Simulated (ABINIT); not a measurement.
Crystal: BaC2.

```
Ba C
1.0
    -2.20352    2.20352    3.63449
     2.20352   -2.20352    3.63449
     2.20352    2.20352   -3.63449
Ba C
1 2
Direct
  0.00000 0.00000 0.00000
  0.41299 0.41299 0.00000
  0.58701 0.58701 0.00000
```

The cell comes from a database or a generator and needn't be the stable form of this composition.

Base run:

- Program: ABINIT 10.8.3 (patched build)
- Functional: PBEsol
- Potentials or basis: PseudoDojo NC SR PBEsol v0.4.1 standard
- Cutoff: 1116 eV
- k mesh: 9 × 9 × 9
- Occupations: fermi-dirac, width 0.05 eV
- Spin: no spin polarisation

Its results: band gap on the k mesh 1.56 eV, indirect (least direct gap 2.28 eV); pressure -2.0 GPa; largest force 0.082 eV/Å.

Problem. The run is repeated on the same cell with these changes: functional from PBEsol to LDA; potentials or basis from PseudoDojo NC SR PBEsol v0.4.1 standard to JTH PAW LDA v2.0; cutoff from 1116 eV to 517 eV. What comes out?

Solution. Band gap on the k mesh 1.50 eV, indirect (least direct gap 2.24 eV); pressure -3.8 GPa; largest force 0.555 eV/Å.

Caveats: spin-orbit coupling is left out, which moves the levels of the heavy elements; this set's barium file shifts pressures by 1 GPa against other sets (some runs); this release of the barium file is off (some runs); this set's barium file shifts pressures by 1.5 GPa and gaps by 0.1 eV against other sets (some runs); the atomic spheres overlap (some runs).

A k mesh can miss the band edges.

Wall time of the runs with 3 atoms in the input: LDA band structure, 31 s; PBEsol band structure, 2 min. They ran on 4 MPI ranks of Arm Neoverse V2. Launch command: `mpirun --bind-to none -np 4 abinit run.abi > log 2>&1`. The times give a sense of scale, and aren't a controlled comparison. The hosts were shared with other jobs, which can slow a run.
